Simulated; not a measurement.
# LuAu: equation of state

One table from this session's results is given with a row withheld; the runs are named, their logs left out.

Method: DFT PBE, scalar-relativistic.

## The starting structure

Symmetry: Pm-3m, No. 221, cubic system. The conventional cell has a = 3.495 Å, b = 3.495 Å, c = 3.495 Å, α = 90.00°, β = 90.00°, γ = 90.00°. Lu (site symmetry m-3m) has 8 Au at 3.03 Å as nearest neighbours. Au (site symmetry m-3m) is surrounded by 8 Lu at 3.03 Å.

As a file:

```
CELL_PARAMETERS angstrom
3.49550 0.00000 0.00000
0.00000 3.49550 0.00000
0.00000 0.00000 3.49550
ATOMIC_POSITIONS crystal
Lu 0.50000 0.50000 0.50000
Au 0.00000 0.00000 0.00000
```

Structure: COD 1510226, as refined from experiment and not relaxed.

Atoms are numbered in the order of the input: Lu1, Au2.

The first run:

input.yaml reads:

```yaml
crystal:
  lattice:
    - [3.4482577223, 0.0, 0.0]
    - [0.0, 3.4482577223, 0.0]
    - [0.0, 0.0, 3.4482577223]
  atoms:
    - { symbol: Lu, position: [0.5, 0.5, 0.5] }
    - { symbol: Au, position: [0.0, 0.0, 0.0] }
kpoints:
  mp_grid: { grid: [10, 10, 10] }
scf:
  occupations: { method: fermi_dirac, width: 0.08 }
hamiltonian:
  xc: pbe
  pseudopotentials: { kind: all_electron, lapw: { basis_error: 0.00025 } }
output:
  forces: true
  stress: true
  eigenvalues: true
```

Among the steps run: Volume × 0.96, LAPW; Volume × 0.96, PAW; Volume × 0.96, crystal datasets; Volume × 0.98, LAPW; Volume × 0.98, PAW; Volume × 1.02, LAPW; Volume × 1.02, PAW; Volume × 1.04, LAPW; Volume × 1.04, PAW; Volume × 1.04, crystal datasets.

One of the session's tables, all rows but one given; the rest of the session is left out.

It belongs to the step «Fits». 

```
          method  volume (Å³/atom)  pressure (GPa)
            LAPW            20.501            8.51
            LAPW            20.928            5.90
            LAPW            21.355            3.55
            LAPW            21.782            1.46
            LAPW            22.209           -0.43
             PAW            20.501               ?
             PAW            20.928            5.89
             PAW            21.355            3.55
             PAW            21.782            1.45
             PAW            22.209           -0.43
crystal datasets            20.501            8.51
crystal datasets            21.355            3.55
crystal datasets            22.209           -0.43
```

Q: Estimate the row for PAW, 20.501 from the others.

**Answer.** pressure (GPa): 8.50. In the column «pressure (GPa)» it lies between LAPW, 20.928 (5.90) and LAPW, 20.501 (8.51).

To keep in mind: Warnings in the runs' records: gradients without spin orbit, crystal datasets made.

Cost: 13 timed runs behind this (inputs of 2 atoms) took 6.3 to 54 s of wall time each (median 16 s), on one thread (processor not recorded). The program was a development build.
